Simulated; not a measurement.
Energy ranking of SbI₃ structures

Method: DFT PBE, scalar-relativistic, plane waves, PAW. All cells share a 420 eV cutoff and Γ-centred k meshes spaced at most about 0.3 Å⁻¹ (about 0.25 or finer for metals, 2π included). No spin polarisation.

Energies over the elements count from the elements' standard structures at the same level, with no fitted energy shifts.

These are static total energies at zero pressure. Only the structures computed here compete, so a lower one can exist. No dispersion correction is applied, so the spacing and binding between layers, chains or molecules are poorly described (R-3, P6_3cm, P6, R3, P6_3/m), and this can change margins and order among such cells. These runs have no spin–orbit coupling, which can matter for I and Sb. Kohn–Sham gaps at this level usually fall short of measured ones. The missing spin–orbit coupling can work the other way here. The zero gap of Pm-3m may come from the functional, which often closes small gaps. The reference form of I is held partly by dispersion forces, which this level lacks.

Invented guesses and database cells were relaxed alike, and ends that match in structure were merged. ΔE counts from the first row. Coordination counts I atoms around Sb (those within 1.25 times the shortest such distance or 1.15 times the sum of covalent radii). The ends were matched against large subsets of the Crystallography Open Database and the Materials Project, so a missing match doesn't prove that a structure is unreported.

```tsv
#	reached from	type and space group	atoms	Å³/atom	coordination	ΔE (meV/atom)	gap on mesh (eV)	in databases
1	a cell as deposited in COD	R-3 (No. 148)	8	49.1	Sb 6	0	2.15	COD
2	random cell	P6_3cm (No. 185)	8	53.7	Sb 6	21	2.47	no match
3	random cell	P6 (No. 168)	8	73.2	Sb 3	67	2.74	no match
4	random cell	R3 (No. 146)	4	61.7	Sb 3	83	2.50	no match
5	GdCl3 type (P6_3/m)	P6_3/m (No. 176)	8	57.6	Sb 6	97	1.94	no match
6	random cell	ReO3, Pm-3m (No. 221)	4	55.1	Sb 6	169	0.00	no match
```

The lowest: Space group R-3 (No. 148), trigonal, a = 7.681 Å, c = 23.068 Å. Around Sb lie 6 I at 3.04–3.08 Å; I is surrounded by 2 Sb at 3.04–3.08 Å. Its energy over the elements is −0.365 eV/atom. It is a structure that the Crystallography Open Database (COD) lists.

```xyz
8
Lattice="3.8403 2.2172 7.6895 -3.8403 2.2172 7.6895 0.0000 -4.4344 7.6895" Properties=species:S:1:pos:R:3 pbc="T T T"
Sb    0.0000    0.0000   19.1997
Sb    0.0000    0.0000    3.8687
I    -2.7170    0.0117   13.3202
I     1.3686    2.3472   13.3202
I     1.3484   -2.3588   13.3202
I     2.7170   -0.0117    9.7482
I    -1.3686   -2.3472    9.7482
I    -1.3484    2.3588    9.7482
```

The second: Space group P6_3cm (No. 185), hexagonal, a = 8.066 Å, c = 7.622 Å. Sb has 6 I at 3.04–3.09 Å and 2 Sb at 3.81 Å; around I lie 2 Sb at 3.04–3.09 Å. Counting I atoms around Sb, the first and the second both have Sb 6. Cells relaxed within their symmetry can be saddle points.

Space group P6_3cm (No. 185). a = 8.066 Å, b = 8.066 Å, c = 7.622 Å, α = 90.00°, β = 90.00°, γ = 120.00°
```
atom  site  symmetry       x       y       z
  Sb    2a       3.m  0.0000  0.0000  0.5349
   I    6c       ..m  0.7025  0.7025  0.7794
```

Some structure types and database cells were kept out of the candidates from the start, so a known form may be missing.
